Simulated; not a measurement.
## TiNb: the effect of target pressure

The system is TiNb.

```xyz
2
Lattice="1.6410 -2.3180 0.0000 1.6410 2.3180 0.0000 0.0000 0.0000 4.6459" Properties=species:S:1:pos:R:3 pbc="T T T"
Nb    0.0000    0.0000    0.0000
Ti    1.6410    0.0000    2.3230
```

The cell comes from a database or a generator and needn't be the stable form of this composition.

Alike in all runs:

- Program: an electronic-structure code
- Task: relaxation of cell and atoms
- Functional: PBEsol
- Potentials or basis: all-electron LAPW, scalar-relativistic
- Basis error allowed: 0.001 eV/atom
- k mesh: 10 × 10 × 6
- Occupations: fermi-dirac, width 0.05 eV
- Spin: no spin polarisation

Each run relaxes the cell or the atoms first.

| target pressure | relaxed volume (Å³/atom) |
| --- | --- |
| 0 GPa | ? |
| 5 GPa | 16.38 |
| 10 GPa | 15.91 |
| 20 GPa | 15.12 |
| 30 GPa | 14.47 |

What does the run with target pressure 0 GPa give?

Relaxed volume 16.92 Å³/atom.

Worked out: In Murnaghan's law V^(-B') rises as a straight line in P. The other rows fit best with B' = 3.2, V0 = 16.91 Å³/atom and B0 = 148 GPa, which gives 16.91 Å³/atom at 0 GPa, against the run's 16.92.

Caveats: the volume moved by over 15 % (some runs).

Timing: 5 timed runs behind this (PBEsol cell relaxation; inputs of 2 atoms) took 4.6 to 5.7 min of wall time each (median 4.8 min), on one thread of Intel Xeon at 2.5 GHz (Skylake/Cascade Lake). The hosts were shared with other jobs. The program was a development build.
